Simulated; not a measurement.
LuN:

```xyz
2
Lattice="0.0000 2.3830 2.3830 2.3830 0.0000 2.3830 2.3830 2.3830 0.0000" Properties=species:S:1:pos:R:3 pbc="T T T"
Lu    0.0000    0.0000    0.0000
N     2.3830    2.3830    2.3830
```

* Program: an electronic-structure code
* Task: relaxation of cell and atoms
* Functional: BLYP
* Potentials or basis: built-in PAW
* Cutoff: 420 eV (not typed: the program's choice for these potentials)
* k mesh: 10 × 10 × 10
* Occupations: fermi-dirac, width 0.05 eV
* Spin: no spin polarisation

At the start: volume 13.53 Å³/atom.

Q: How do energy, volume and symmetry change on relaxing?

A: It ends after 7 steps and the volume is 13.95 Å³/atom (+3.1 %); space group Fm-3m (No. 225, to 0.05 Å).

The path:
```tsv
step	energy change (eV)	largest force (eV/Å)	volume (Å³)
1	0.0000	0.0000	27.06
2	-0.0034	0.0000	28.48
3	-0.0111	0.0000	27.91
4	-0.0112	0.0000	27.89
5	-0.0137	0.0000	27.89
6	-0.0137	0.0000	27.91
7	-0.0137	0.0000	27.91
```

Final structure:
```yaml
crystal:
  lattice:
    - [0.00000, 2.40755, 2.40755]
    - [2.40755, 0.00000, 2.40755]
    - [2.40755, 2.40755, 0.00000]
  atoms:
    - { symbol: Lu, position: [0.00000, 0.00000, 0.00000] }
    - { symbol: N, position: [0.50000, 0.50000, 0.50000] }
```

Caveat: the plane-wave basis is chosen anew once the cell has moved, so the energies of steps on either side of that aren't comparable; the pressure holds a Pulay correction of +0.4 GPa for the finite cutoff; the PAW data sets come from PBE, with cores solved anew for the run's functional, which leaves a small shift of forces and pressure.

Run time: the BLYP cell relaxation behind this (2 atoms in its input) needed 5.3 s of wall time on 2 threads of Intel Xeon Platinum 8488C (Sapphire Rapids), with a peak memory of 0.39 GiB. Launch command: `dft run input.yaml --threads 2 --pin off --max-ram 5632MiB --backend cpu --events-out ev --progress --plain --runs-dir out`. The host was shared, so the time is rough. The program was a development build.
